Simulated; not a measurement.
Theory: DFT PBE, scalar-relativistic, plane waves, PAW. Settings: cutoff 420 eV, Γ-centred meshes spaced at most about 0.3 Å⁻¹ (2π included), Gaussian smearing. No spin polarisation.

All energies are static (0 K, no zero-point motion).

Compare these two cells of BaMgF4, each relaxed at this level.

1. Space group Cmc2_1 (No. 36), orthorhombic, a = 4.145 Å, b = 14.909 Å, c = 5.916 Å. Around Ba lie 8 F at 2.63–2.89 Å, 1 F at 3.10 Å, 2 F at 3.46–3.48 Å and 2 Mg at 3.55 Å; Mg has 6 F at 1.97–2.08 Å and 2 Ba at 3.55 Å; around F on its first site lie 1 Mg at 2.02 Å, 2 F at 2.62–2.76 Å and 3 Ba at 2.65–2.69 Å; F on its second site is surrounded by 1 Mg at 1.97 Å, 2 Ba at 2.63 Å, 7 F at 2.76–3.13 Å and 1 Ba at 3.10 Å; around F on its third site lie 2 Mg at 1.98–2.06 Å, 1 F at 2.62 Å, 5 F at 2.85–2.87 Å and 2 Ba at 2.89 Å; 1 more site not described.

2. Space group I4_1/amd (No. 141), tetragonal, a = 8.013 Å, c = 7.278 Å. Ba has 8 F at 2.66–2.76 Å and 2 Mg at 3.64 Å; Mg has 4 F at 1.89 Å and 2 Ba at 3.64 Å; F has 1 Mg at 1.89 Å and 2 Ba at 2.66–2.76 Å.

Task: Which form is favoured at zero pressure, and by what margin per atom?

Result: Cell 1 is lower, by 65 meV/atom. Cell 1 has space group Cmc2_1 (No. 36), 15.2 Å³/atom and a gap of 6.85 eV on its mesh; cell 2 has the zircon type, space group I4_1/amd (No. 141), 19.5 Å³/atom and a gap of 6.41 eV. Counting F atoms around Ba and Mg (those within 1.25 times the shortest such distance or 1.15 times the sum of covalent radii), cell 1 has Ba 9, Mg 6 and cell 2 has Ba 8, Mg 4. The denser one is the lower, and pressure would at first widen the difference. Origin: cell 1, reached from a measured cell (COD), among other starts; cell 2, invented.

Kohn–Sham gaps at this level usually fall short of measured ones. Cells relaxed within their symmetry can be saddle points.
